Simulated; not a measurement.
# NiPt (P4/mmm): tuning lower state search

Aim: find the choice of lower state search that runs NiPt fastest, at PBE. This setting moves, with any that are tied to it; all else stays.

Program: an electronic-structure code. These are calculated values, not measurements. Logs are shortened: lines on timing, memory, paths and dates and some standing lists are left out, and cuts for length are marked.

**1. Starting point**

The structure is tetragonal, space group P4/mmm (No. 123). Conventional cell: a = 2.710 Å, b = 2.710 Å, c = 3.578 Å, α = 90.00°, β = 90.00°, γ = 90.00°. Around Pt (site symmetry 4/mmm) lie 8 Ni at 2.62 Å and 4 Pt at 2.71 Å. Around Ni (site symmetry 4/mmm) lie 8 Pt at 2.62 Å and 4 Ni at 2.71 Å.

The cell comes from a database or a generator and needn't be the stable form of this composition.

**2. With lower state search off**

Contents of input.yaml:

```yaml
crystal:
  lattice:
    - [2.7099397941, 0.0, 0.0]
    - [0.0, 2.7099397941, 0.0]
    - [0.0, 0.0, 3.57832]
  atoms:
    - { symbol: Pt, position: [0.0, 0.0, 0.0] }
    - { symbol: Ni, position: [0.5, 0.5, 0.5], spin: 1.0 }
kpoints:
  mp_grid: { grid: [10, 10, 8] }
scf:
  occupations: { method: fermi_dirac, width: 0.05 }
  lower_state_search: "off"
hamiltonian:
  xc: pbe
  pseudopotentials: { kind: all_electron, lapw: { basis_error: 0.002 } }
magnetization:
  spin_polarized: true
output:
  forces: true
  stress: true
  eigenvalues: true
```

Potentials or basis: all-electron LAPW, scalar-relativistic.

Launch:

```bash
dft run input.yaml --threads 32 --pin off --max-ram 65536MiB --backend cpu --events-out ev --progress --plain --runs-dir out
```

It took 9.2 s on 32 threads of Arm Neoverse N1, host not shared; peak memory 1 GiB.

Results (log left out):

- Free energy: -542340.3683 eV
- Pressure: 4.8 GPa
- Band gap on the k mesh: none (metal or under the smearing width)
- Net moment: 1.11 μB per cell
- Absolute moment: 1.20 μB per cell
- Site moments: Pt +0.37; Ni +0.77 μB

**3. With lower state search light**

input.yaml: that of step 2 with these lines changed.

```diff
@@ -12,3 +12,3 @@
   occupations: { method: fermi_dirac, width: 0.05 }
-  lower_state_search: "off"
+  lower_state_search: light
 hamiltonian:
```

Potentials or basis: all-electron LAPW, scalar-relativistic.

Launch:

```bash
dft run input.yaml --threads 32 --pin off --max-ram 65536MiB --backend cpu --events-out ev --progress --plain --runs-dir out
```

Wall time 9.4 s (32 threads of Arm Neoverse N1, host not shared); peak memory 1 GiB.

Results (log left out):

- Free energy: -542340.3683 eV
- Pressure: 4.8 GPa
- Band gap on the k mesh: none (metal or under the smearing width)
- Net moment: 1.11 μB per cell
- Absolute moment: 1.20 μB per cell
- Site moments: Pt +0.37; Ni +0.77 μB

**4. With lower state search standard**

input.yaml: that of step 3 with these lines changed.

```diff
@@ -12,3 +12,3 @@
   occupations: { method: fermi_dirac, width: 0.05 }
-  lower_state_search: light
+  lower_state_search: standard
 hamiltonian:
```

Launch:

```bash
dft run input.yaml --threads 32 --pin off --max-ram 65536MiB --backend cpu --events-out ev --progress --plain --runs-dir out
```

Run time: 11 s. Hardware: 32 threads of Arm Neoverse N1, host not shared; peak memory 1.1 GiB.

Results (log left out):

- Free energy: -542340.3683 eV
- Pressure: 4.8 GPa
- Band gap on the k mesh: none (metal or under the smearing width)
- Net moment: 1.11 μB per cell
- Absolute moment: 1.20 μB per cell
- Site moments: Pt +0.37; Ni +0.77 μB

**5. With lower state search full**

input.yaml: that of step 4 with these lines changed.

```diff
@@ -12,3 +12,3 @@
   occupations: { method: fermi_dirac, width: 0.05 }
-  lower_state_search: standard
+  lower_state_search: full
 hamiltonian:
```

Potentials or basis: all-electron LAPW, scalar-relativistic.

Launch:

```bash
dft run input.yaml --threads 32 --pin off --max-ram 65536MiB --backend cpu --events-out ev --progress --plain --runs-dir out
```

Output:

```text
Warning: RAYON_NUM_THREADS=56 ignored (pool sized by the plan → 32); use --threads N
LAPW: plane waves up to 8.414 Å⁻¹, error target 2.0e-3 eV per atom; small_component_spin mean_spin; Ni in spheres of 1.277 Å, 18 of its electrons in bands, Dirac shells []; Pt in spheres of 1.344 Å, 42 of its electrons in bands, Dirac shells [] (how accurate: hamiltonian.pseudopotentials.lapw.basis_error, Limitations)
the run goes by scf.lower_state_search full: where its kind and settings allow, a search for a lower-energy state can add stability tests and further SCF calculations, which can take many times as long as the SCF (see the manual's entry of the key); standard usually adds fewer, off none
Engine: dft, aarch64-unknown-linux-gnu
Pseudopotentials: kind: all_electron
Pseudopotential: Pt, LAPW, valence charge 42, lapw/all_electron/scalar/gaussian/Pt, Koelling and Harmon's equation, gaussian nucleus
Pseudopotential: Ni, LAPW, valence charge 18, lapw/all_electron/scalar/gaussian/Ni, Koelling and Harmon's equation, gaussian nucleus
Functional definition: PBE
  parameter kappa = 0.804
  parameter beta = 0.06672455060314922
  exchange = pbe_x(kappa = kappa, mu = beta*pi^2/3)
  correlation = pbe_c(beta = beta)
Crystal: 2 atoms, lattice volume = 26.278 Å³
Basis set: ecut = 269.6992817231974 eV, 261 PW (Γ), exchange–correlation at level 2
Bands: 37, of which v1, the nominal top of the filled ones, is band 30 counted from 1 (29 counted from 0)
Symmetry: 16 space group operations
Space group: P4/mmm (ITA 123), of the structure as read, at distance tolerance 3.0e-5 Å
Magnetic group: BNS 123.339 (UNI 999), of the structure as read, at distance tolerance 3.0e-5 Å
k-points: 105 of 800
Non-local potential: Pt, projectors of the file, none
Non-local potential: Ni, projectors of the file, none
Initial density: superposition of atomic densities (chi_scale 0.1, normalization cell)
Starting moments: Σ|m| = 1 μB on 1 of 2 sites
Initial wavefunctions: plane waves of lowest kinetic energy (no species holds an atomic orbital)
Functional: x = pbe(κ = 0.804, μ = 0.2195149727645171), c = pbe(β = 0.06672455060314922)
iter 1 solved again at ethr=5.97e-3 eV; its pass at ethr=1.00e-1 eV (dr2=3.58e0 eV) is discarded
SCF iter   1: F=—  HF=-542341.213695 eV  |F-HF|=—  |Δ(HF+E_count)|=         —  Δρ=6.10e-2 (↑3.04e-2 ↓6.10e-2)  dr2=3.58e0  dr2_m=1.27e-1  M=0.393 μB ∫|m|=0.405 μB  β_m=0.30  ethr=5.97e-3  ⟨swp⟩=2.0  Hψ=49589  notcnv=0
Mixer restart at iter 1: flushing history
preconditioner: auto → Kerker (q_TF=auto, 3.131 Å⁻¹)  [metal: Δε(μ)=0.004 eV  Ē_g=12.242 eV  σ=0.050 eV  W_gap=0.02  n_scr=14 (ndim 8)  ℏωp=32.4 eV  f_vac=0.000  D(μ)=3.60/eV (n_scr^D=56)]
spin=Collinear: Kerker preconditioning applied to the charge; magnetization (m = ρ↑ − ρ↓) channel mixes plain (no charge-response kernel on spin).
iter 2 solved again at ethr=3.76e-5 eV; its pass at ethr=5.97e-3 eV (dr2=2.26e-2 eV) is discarded
[... 23 lines left out ...]
SCF iter   1: F=—  HF=-542340.422670 eV  |F-HF|=—  |Δ(HF+E_count)|=         —  Δρ=1.99e-2 (↑1.99e-2 ↓1.98e-2)  dr2=4.02e-6  dr2_m=9.51e-2  M=1.022 μB ∫|m|=1.065 μB  β_m=0.30  ethr=6.58e-9  ⟨swp⟩=5.0  Hψ=43104  notcnv=0
preconditioner: auto → none  [metal: Δε(μ)=0.007 eV  Ē_g=12.855 eV  σ=0.050 eV  W_gap=0.03  n_scr=2 (ndim 8)  ℏωp=32.4 eV  f_vac=0.000  D(μ)=3.22/eV (n_scr^D=40)]
iter 2 solved again at ethr=4.65e-10 eV; its pass at ethr=6.58e-9 eV (dr2=2.79e-7 eV) is discarded
SCF iter   2: F=—  HF=-542340.399650 eV  |F-HF|=—  |Δ(HF+E_count)|=   2.30e-2  Δρ=1.47e-2 (↑1.47e-2 ↓1.47e-2)  dr2=2.77e-7  dr2_m=5.19e-2  M=1.053 μB ∫|m|=1.105 μB  β_m=0.65  ethr=4.65e-10  ⟨swp⟩=2.0  Hψ=42674  notcnv=0
The result is that of the SCF whose close was followed: turn 1, of some sites' moments at its close, led to an SCF (2 iterations) that was given up 0.031 eV under the state that stood by then; no lower state was reached; 2 iterations were spent on what was left
Symmetry: 1 space group operations
k-points: 404 of 800 (time reversal used)
Initial density: read from a saved state, or passed on in memory by an earlier SCF of this step, an earlier step, the calling program or the single point that the run made first
iter 1 solved again at ethr=2.36e-9 eV; its pass at ethr=1.00e-1 eV (dr2=1.42e-6 eV) is discarded
SCF iter   1: F=—  HF=-542340.368273 eV  |F-HF|=—  |Δ(HF+E_count)|=         —  Δρ=2.68e-7 (↑2.68e-7 ↓2.62e-7)  dr2=1.12e-10  dr2_m=1.34e-13  M=1.110 μB ∫|m|=1.200 μB  β_m=0.65  ethr=2.36e-9  ⟨swp⟩=6.5  Hψ=278054  notcnv=0
the basis was enlarged: its passes take 607.6 KiB over the memory plan, 32 of 32 planned eigensolver slots
preconditioner: auto → none  [metal: Δε(μ)=0.001 eV  Ē_g=12.840 eV  σ=0.050 eV  W_gap=0.01  n_scr=2 (ndim 8)  ℏωp=32.4 eV  f_vac=0.000  D(μ)=2.83/eV (n_scr^D=36)]
SCF iter   2: F=-542340.368273 eV  HF=-542340.368273 eV  |F-HF|=2.33e-10  |Δ(HF+E_count)|=   1.86e-9  Δρ=1.98e-7 (↑8.31e-8 ↓1.98e-7)  dr2=3.03e-11  dr2_m=1.26e-12  M=1.110 μB ∫|m|=1.200 μB  ethr=8.18e-12 (applied; sched 1.00e-12)  ⟨swp⟩=3.0  Hψ=96404  notcnv=0
SCF 2 converged in 2 iterations: F = -542340.368273 eV  dr2 = 3.03e-11
Following another order of moments beside the converged state, stage 1: an SCF sets out from the point that it leads to. It is the close's own density with some sites' moments turned against the others'
iter 1 solved again at ethr=6.43e-9 eV; its pass at ethr=1.00e-1 eV (dr2=3.86e-6 eV) is discarded
SCF iter   1: F=—  HF=-542340.422664 eV  |F-HF|=—  |Δ(HF+E_count)|=         —  Δρ=1.99e-2 (↑1.99e-2 ↓1.98e-2)  dr2=3.87e-6  dr2_m=9.51e-2  M=1.022 μB ∫|m|=1.065 μB  β_m=0.30  ethr=6.43e-9  ⟨swp⟩=5.0  Hψ=165879  notcnv=0
SCF iter   2: F=—  HF=-542340.399608 eV  |F-HF|=—  |Δ(HF+E_count)|=   2.31e-2  Δρ=1.47e-2 (↑1.47e-2 ↓1.47e-2)  dr2=1.42e-6  dr2_m=5.19e-2  M=1.053 μB ∫|m|=1.105 μB  β_m=0.65  ethr=6.43e-9  ⟨swp⟩=4.0  Hψ=103490  notcnv=0
an SCF from the run's close, with 15 of the crystal's symmetry operations given up (404 k-points in place of 105), reached no lower state that the run goes on to. This is no proof of a minimum
SCF converged after 16 iterations
Magnetization: 1.1100 μB (30.5550 up, 29.4450 down)
Absolute magnetization: 1.1996 μB (∫|ρ↑−ρ↓|)
Spin contamination: 0.0114 ħ² per cell (⟨S²⟩ above its minimum at these occupations)
Per-site moments (μB) at R_I (Å): [(0.3742180892389726, 1.3444475029079166), (0.7671397858071227, 1.277189417909419)]
Free energy (F): -542340.368273 eV
Harris-Foulkes:  -542340.368273 eV  (|F-HF|=4.66e-10)
Internal energy: -542340.344806 eV  (E = F + TS)
E sigma→0 (E₀):  -542340.356540 eV
Entropy (-TS):   -0.023467 eV (-11.733 meV/atom)
Fermi energy:    24.077919 eV
--- Per-component energies (eV) ---
  E_band       = -3684.509485
  E_kinetic    = 610937.137478
  E_xc         = -11425.222440
  E_electrostatic = -1141852.259844  (all electrons and nuclei)
  E_smearing   = -0.023467  (= −TS)
  E_closure    = 0.000000  (closes the sum)
  E_atoms      = -542326.973735  (free atoms, spherical and without spin; not in F)
  Σ components = -542340.368273   (vs F -542340.368273, Δ=0.00e0)
  Basis errors (estimates in eV, not in F): energy 5.0e-4 per atom: plane waves 4.2e-4 (2.2e-4 summed), levels above the bands 4.5e-109, relativity 6.2e-8, radial functions 7.7e-5, core shells 2.7e-7; eigenvalues (radial functions only) 4.6e-6; not estimated: angular momenta, meshes, grids; target (lapw.basis_error) 2.0e-3; muffin-tin radii Ni 1.277 Å, Pt 1.344 Å
--- Forces (eV/Å), atoms counted from 1 ---
  atom   1  Pt    -0.00000000     0.00000000     0.00000000
  atom   2  Ni     0.00000000     0.00000000     0.00000000
  max |Σ_I F_I| component: 1.16e-30 eV/Å
--- Stress (GPa, compression-positive) ---
        4.843957       0.000000       0.000000
        0.000000       4.843957       0.000000
        0.000000       0.000000       4.816279
  P = ⅓ Tr σ = 4.8347 GPa (48.347 kbar)
--- Band table (eV; the first three rows and the last of 210) ---
  k-point 0 ↑: bands = ["-279.2238", "-279.1909", "-279.1909", "-279.1695", "-279.1651", "-79.5029", "-74.5065", "-42.9626", "-42.9490", "-42.9490", "-42.9225", "-42.9129", "-42.9129", "-42.9104", "-39.9494", "-39.8389", "-39.8389", "-28.6997", "-28.6189", "-28.6189", "14.3678", "17.9574", "18.0127", "20.9369", "20.9369", "21.8173", "22.3692", "22.9503", "23.8395", "23.9383", "23.9383", "27.0798", "34.8841", "35.7368", "35.7368", "42.0413", "43.1110"]
  k-point 1 ↑: bands = ["-279.2238", "-279.1909", "-279.1909", "-279.1695", "-279.1651", "-79.5029", "-74.5065", "-42.9626", "-42.9490", "-42.9490", "-42.9225", "-42.9129", "-42.9129", "-42.9104", "-39.9494", "-39.8389", "-39.8389", "-28.7019", "-28.6190", "-28.6190", "14.5771", "18.0116", "18.0958", "21.0081", "21.0081", "21.7324", "22.4133", "22.8707", "23.7481", "23.7481", "23.7880", "26.0974", "36.1131", "36.1756", "36.1756", "41.2445", "43.6176"]
  k-point 2 ↑: bands = ["-279.2238", "-279.1909", "-279.1909", "-279.1695", "-279.1651", "-79.5028", "-74.5065", "-42.9626", "-42.9490", "-42.9490", "-42.9225", "-42.9129", "-42.9129", "-42.9104", "-39.9494", "-39.8388", "-39.8388", "-28.7071", "-28.6190", "-28.6190", "15.1620", "18.1528", "18.3021", "21.2218", "21.2218", "21.5176", "22.5363", "22.6546", "23.2664", "23.2664", "23.6472", "24.2164", "37.3840", "37.3840", "38.5800", "40.4227", "43.3566"]
  k-point 104 ↓: bands = ["-279.1882", "-279.1539", "-279.1539", "-279.1412", "-279.1354", "-78.5412", "-74.2504", "-42.9017", "-42.9017", "-42.9015", "-42.8711", "-42.8649", "-42.8649", "-42.8621", "-38.9787", "-38.9667", "-38.9667", "-28.6363", "-28.6363", "-28.3719", "18.1233", "19.3407", "19.3407", "21.3754", "21.9337", "21.9337", "22.9146", "23.1746", "24.0611", "25.1374", "31.4170", "31.4775", "31.4775", "32.8324", "33.2551", "33.2551", "33.3025"]
```

Run time: 89 s. Hardware: 32 threads of Arm Neoverse N1, host not shared; peak memory 2.3 GiB.

What came out:

- Free energy: -542340.3683 eV
- Pressure: 4.8 GPa
- Band gap on the k mesh: none (metal or under the smearing width)
- Net moment: 1.11 μB per cell
- Absolute moment: 1.20 μB per cell
- Site moments: Pt +0.37; Ni +0.77 μB

**6. Result**

| lower state search | energy less the last converged row (meV/atom) | SCF cycles | wall time (s) | peak memory (GiB) |
| --- | --- | --- | --- | --- |
| off | 0.00 | 19 | 9.2 | 1 |
| light | 0.00 | 16 | 9.4 | 1 |
| standard | 0.00 | 18 | 11 | 1.1 |
| full | 0.00 | 22 | 89 | 2.3 |

Fastest here: off (9.2 s), level within noise with light; slowest of those that converged: full (89 s). These are single runs, one after another on one machine, so differences under about a fifth mean little.
